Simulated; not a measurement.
Crystal: LiBr.

```
CELL_PARAMETERS angstrom
0.00000 2.75065 2.75065
2.75065 0.00000 2.75065
2.75065 2.75065 0.00000
ATOMIC_POSITIONS crystal
Br 0.50000 0.50000 0.50000
Li 0.00000 0.00000 0.00000
```

Base run:

```yaml
Program: an electronic-structure code
Functional: PBEsol
Potentials_or_basis: all-electron LAPW, relativistic spinors
Cutoff: 142 eV (chosen from the basis error)
Basis_error_allowed: 0.001 eV/atom
k_mesh: 6 × 6 × 6
Occupations: fermi-dirac, width 0.05 eV
Spin: spin-orbit coupling, no magnetisation
```

Its results: band gap on the k mesh 4.59 eV, direct; pressure -1.3 GPa.

The run is repeated on the same cell with these changes: potentials or basis from all-electron LAPW, relativistic spinors to all-electron LAPW, scalar-relativistic; spin from spin-orbit coupling, no magnetisation to no spin polarisation. What comes out?

Band gap on the k mesh 4.76 eV, direct; pressure -1.3 GPa.

Spin-orbit coupling splits the band edges, which narrows the gap.

Wall times with 2 atoms in the input: PBEsol band structure, 4.5 s; PBEsol band structure with spin-orbit coupling, 26 s. They ran on one thread of Intel Xeon Platinum 8259CL (Skylake/Cascade Lake). This isn't a like-for-like benchmark. The hosts were shared, so the times are rough. The program was a development build.
